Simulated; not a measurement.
# SnP: response to strain

Aim: deform SnP (z strained by -2 % at fixed volume) and compute stress, forces and field gradients with LAPW, PAW and all-electron datasets made for the crystal.

Computed with an electronic-structure code (DFT PBE, scalar-relativistic, unless a step's input says otherwise).

4 further runs of the same task are left out: 2 that didn't finish, 2 set aside as unsound or not needed. Runs told in other sessions of the task aren't counted.

## 1. Starting point

Symmetry: I4mm, No. 107, tetragonal system. The conventional cell has a = 3.831 Å, b = 3.831 Å, c = 5.963 Å, α = 90.00°, β = 90.00°, γ = 90.00°. Around Sn (site symmetry 4mm) lie 5 P at 2.55 to 2.74 Å. P (site symmetry 4mm) is surrounded by 5 Sn at 2.55 to 2.74 Å.

Coordinates:

```xyz
2
Lattice="-1.9155 1.9155 2.9815 1.9155 -1.9155 2.9815 1.9155 1.9155 -2.9815" Properties=species:S:1:pos:R:3 pbc="T T T"
Sn    0.0000    0.0000    0.0000
P     0.0000    0.0000    2.5522
```

Atoms are numbered in the order of the input: Sn1, P2.

## 2. After the deformation

Space group I4mm before, I4mm after.

## 3. All-electron LAPW

Input file input.yaml:

```yaml
crystal:
  lattice:
    - [-1.9349471992, 1.9349471992, 2.92187]
    - [1.9349471992, -1.9349471992, 2.92187]
    - [1.9349471992, 1.9349471992, -2.92187]
  atoms:
    - { symbol: Sn, position: [0.0, 0.0, 0.0] }
    - { symbol: P, position: [0.428, 0.428, 0.0] }
kpoints:
  mp_grid: { grid: [13, 13, 13] }
scf:
  occupations: { method: fermi_dirac, width: 0.05 }
hamiltonian:
  xc: pbe
  pseudopotentials: { kind: all_electron, lapw: { basis_error: 0.0005 } }
output:
  forces: true
  stress: true
  eigenvalues: true
```

The run is started by

```sh
$ dft run input.yaml --threads 1 --pin off --max-ram 2048MiB --backend cpu --events-out ev --progress --plain --runs-dir out
```

Output (excerpt; [...] marks lines left out):

```text
LAPW: plane waves up to 8.504 Å⁻¹, error target 5.0e-4 eV per atom; small_component_spin mean_spin; P in spheres of 1.099 Å, 13 of its electrons in bands, Dirac shells []; Sn in spheres of 1.402 Å, 22 of its electrons in bands, Dirac shells []
[...]
Pseudopotentials: kind: all_electron
Pseudopotential: Sn, LAPW, valence charge 22, Koelling and Harmon's equation, gaussian nucleus
Pseudopotential: P, LAPW, valence charge 13, Koelling and Harmon's equation, gaussian nucleus
Functional definition: PBE
[...]
Crystal: 2 atoms, lattice volume = 43.758 Å³
Basis set: ecut = 275.520718904264 eV, 459 PW (Γ), exchange–correlation at level 2
Bands: 22, of which v1, the nominal top of the filled ones, is band 18 counted from 1 (17 counted from 0)
Symmetry: 8 space group operations
Space group: I4mm (ITA 107), of the structure as read, at distance tolerance 3.5e-5 Å
k-points: 196 of 2197 (time reversal used)
[...]
SCF iter   1: F=—  HF=-177398.597830 eV  |F-HF|=—  |Δ(HF+E_count)|=         —  Δρ=2.96e-2  dr2=6.73e-1  ethr=1.92e-3  ⟨swp⟩=2.0  Hψ=28564  notcnv=0
[...]
the basis was enlarged: its passes take 346.4 KiB over the memory plan, 1 of 1 planned eigensolver slots
[...]
SCF iter   9: F=-177398.400107 eV  HF=-177398.400107 eV  |F-HF|=1.31e-8  |Δ(HF+E_count)|=   4.98e-8  Δρ=5.71e-6  dr2=1.43e-8  ethr=1.18e-9  ⟨swp⟩=2.0  Hψ=11691  notcnv=0
[...]
SCF converged after 9 iterations
Free energy (F): -177398.400107 eV
[...]
E sigma→0 (E₀):  -177398.398131 eV
Entropy (-TS):   -0.003952 eV (-1.976 meV/atom)
Fermi energy:    12.304179 eV
[...]
--- Forces (eV/Å), atoms counted from 1 ---
  atom   1  Sn    -0.00000000     0.00000000    -0.77322064
  atom   2  P      0.00000000    -0.00000000     0.77321567
[...]
--- Stress (GPa, compression-positive) ---
        0.089924       0.000000      -0.000000
        0.000000       0.089924      -0.000000
       -0.000000      -0.000000       9.685133
  P = ⅓ Tr σ = 3.2883 GPa (32.883 kbar)
--- Band table (eV; the first three rows and the last of 196) ---
  k-point 0: bands = ["-156.1607", "-117.1964", "-106.6513", "-106.6513", "-106.6308", "-72.9913", "-72.9913", "-72.9733", "-9.2647", "-9.2495", "-9.2419", "-9.2298", "-9.2298", "-0.8784", "10.4861", "10.9674", "10.9674", "11.0394", "16.7864", "16.7864", "17.0937", "17.7543"]
[...]
```

Wall time 95 s (1 thread of Arm Neoverse V1, shared host); peak memory 0.55 GiB.

Read from it: pressure 3.29 GPa; no gap; largest force 0.773 eV/Å.

## 4. PAW with frozen cores

Edit input.yaml of step 3 so:

```diff
@@ -14,3 +14,3 @@
   xc: pbe
-  pseudopotentials: { kind: all_electron, lapw: { basis_error: 0.0005 } }
+  pseudopotentials: { kind: paw }
 output:
@@ -19 +19,2 @@
   eigenvalues: true
+  efg: { contact_densities: true }
```

The run is started by

```sh
$ dft run input.yaml --threads 1 --pin off --max-ram 2048MiB --backend cpu --events-out ev --progress --plain --runs-dir out
```

Output (excerpt; [...] marks lines left out):

```text
Sn: output.efg is read without spin–orbit coupling, which moves field gradients at and beside such atoms by some per cent and up to a factor of two; PAW files take it under magnetization.noncollinear and magnetization.spin_orbit
[...]
Pseudopotentials: kind: paw
Pseudopotential: Sn, paw, valence charge 14, recommended cutoff 420 eV (normal)
Pseudopotential: P, paw, valence charge 5, recommended cutoff 420 eV (normal)
[... 1 set-up line as earlier in the session ...]
[...]
Crystal: 2 atoms, lattice volume = 43.758 Å³
Basis set: ecut = 420 eV, 901 PW (Γ), exchange–correlation on 54×54×54 points (8 copies of the dense FFT grid, shifted against one another)
Bands: 14, of which v1, the nominal top of the filled ones, is band 10 counted from 1 (9 counted from 0)
[... 2 set-up lines as earlier in the session ...]
[...]
--- Forces (eV/Å), atoms counted from 1 ---
  atom   1  Sn    -0.00000000    -0.00000000    -0.77542657
  atom   2  P      0.00000000     0.00000000     0.77541462
[...]
--- Stress (GPa, compression-positive) ---
        0.091549      -0.000000      -0.000000
       -0.000000       0.091549       0.000000
       -0.000000      -0.000000       9.705657
  P = ⅓ Tr σ = 3.2963 GPa (32.963 kbar)
--- PAW observables at the nuclei: V_zz in 10²¹ V/m², potentials from the cell's mean, atoms counted from 1 ---
  atom   1  Sn V_zz =   -10.147338   η = 0.0000   by run symmetry: allowed
            electrostatic potential = -8173.121260 V   contact ρ = 1236393.814889 e/Å³
  atom   2  P  V_zz =    -2.514655   η = 0.0000   by run symmetry: allowed
            electrostatic potential = -1497.553026 V   contact ρ = 16024.987986 e/Å³
--- Band table (eV; the first three rows and the last of 196) ---
  k-point 0: bands = ["-11.5333", "-11.5206", "-11.5129", "-11.4990", "-11.4990", "-3.1551", "8.2116", "8.6906", "8.6906", "8.7626", "14.5082", "14.5082", "14.8166", "15.4770"]
[...]
```

It took 15 s on 1 thread of Arm Neoverse V1, shared host; peak memory 0.46 GiB.

Result: pressure 3.30 GPa; no gap; largest force 0.775 eV/Å; Vzz Sn1 -10.15 (η = 0.00), P2 -2.51 (η = 0.00) (10²¹ V/m²).

## 5. Datasets made for this crystal

Edit input.yaml of step 4 so:

```diff
@@ -14,3 +14,3 @@
   xc: pbe
-  pseudopotentials: { kind: paw }
+  pseudopotentials: { kind: all_electron, datasets: crystal }
 output:
```

The run is started by

```sh
$ dft run input.yaml --threads 1 --pin off --max-ram 2048MiB --backend cpu --events-out ev --progress --plain --runs-dir out
```

Output (excerpt; [...] marks lines left out):

```text
[...]
Sn: output.efg is read without spin–orbit coupling, which moves field gradients at and beside such atoms by some per cent and up to a factor of two; PAW files take it under magnetization.noncollinear and magnetization.spin_orbit
[...]
[... 1 set-up line as earlier in the session ...]
Pseudopotential: Sn, paw, valence charge 14, recommended cutoff 260 eV (normal), Koelling and Harmon's equation, gaussian nucleus
Pseudopotential: P, paw, valence charge 5, recommended cutoff 260 eV (normal), Koelling and Harmon's equation, gaussian nucleus
[... 1 set-up line as earlier in the session ...]
[...]
Crystal: 2 atoms, lattice volume = 43.758 Å³
Basis set: ecut = 260 eV, 419 PW (Γ), exchange–correlation on 48×48×48 points (8 copies of the dense FFT grid, shifted against one another)
Bands: 14, of which v1, the nominal top of the filled ones, is band 10 counted from 1 (9 counted from 0)
[... 1 set-up line as earlier in the session ...]
[...]
--- Forces (eV/Å), atoms counted from 1 ---
  atom   1  Sn    -0.00000000    -0.00000000    -0.77333343
  atom   2  P      0.00000000     0.00000000     0.77327484
[...]
--- Stress (GPa, compression-positive) ---
        0.088373      -0.000000      -0.000000
       -0.000000       0.088373      -0.000000
       -0.000000      -0.000000       9.683559
  P = ⅓ Tr σ = 3.2868 GPa (32.868 kbar)
--- PAW observables at the nuclei: V_zz in 10²¹ V/m², potentials from the cell's mean, atoms counted from 1 ---
  atom   1  Sn V_zz =   -10.170220   η = 0.0000   by run symmetry: allowed
            electrostatic potential = -8173.023006 V   contact ρ = 1236305.887565 e/Å³
  atom   2  P  V_zz =    -2.510642   η = 0.0000   by run symmetry: allowed
            electrostatic potential = -1497.431649 V   contact ρ = 16037.942704 e/Å³
--- Band table (eV; the first three rows and the last of 196) ---
  k-point 0: bands = ["-9.2654", "-9.2501", "-9.2425", "-9.2305", "-9.2305", "-0.8784", "10.4861", "10.9674", "10.9674", "11.0393", "16.7863", "16.7863"]
[...]
```

Wall time 36 s (1 thread of Arm Neoverse V1, shared host); peak memory 0.69 GiB.

This run gives: pressure 3.29 GPa; no gap; largest force 0.773 eV/Å; Vzz Sn1 -10.17 (η = 0.00), P2 -2.51 (η = 0.00) (10²¹ V/m²).

## 6. Side by side

Stress (GPa, compression positive):

```tsv
method	xx	yy	zz	yz	xz	xy
LAPW	0.09	0.09	9.69	0.00	0.00	0.00
PAW	0.09	0.09	9.71	0.00	0.00	0.00
crystal datasets	0.09	0.09	9.68	0.00	0.00	0.00
```

Forces (eV/Å):

```tsv
atom	LAPW x	LAPW y	LAPW z	PAW x	PAW y	PAW z	crystal datasets x	crystal datasets y	crystal datasets z
Sn1	0.000	0.000	-0.773	0.000	0.000	-0.775	0.000	0.000	-0.773
P2	0.000	0.000	0.773	0.000	0.000	0.775	0.000	0.000	0.773
```

```
          method  pressure (GPa)  largest force (eV/Å)  Vzz Sn1 (10²¹ V/m²)  Vzz P2 (10²¹ V/m²)  SCF cycles, by the record's count  time
            LAPW            3.29                 0.773                    –                   –                                  9  95 s
             PAW            3.30                 0.775               -10.15               -2.51                                  6  15 s
crystal datasets            3.29                 0.773               -10.17               -2.51                                  8  36 s
```

## 7. Results

| quantity | value |
| --- | --- |
| pressure | LAPW 3.29, PAW 3.30, crystal datasets 3.29 GPa |
| largest shear or deviatoric stress (LAPW) | 6.40 GPa |

In words: The largest part of the stress beyond the pressure is 6.40 GPa in size, in the zz component; the atoms are carried along and not relaxed. No run of the undeformed cell stands beside it, so pressure and stress hold what the given cell had before the change, as far as its symmetry allows. PAW: stress within 0.03 GPa of LAPW, forces within 3 meV/Å. Crystal datasets: stress within 0.01 GPa of LAPW, forces within 1 meV/Å.
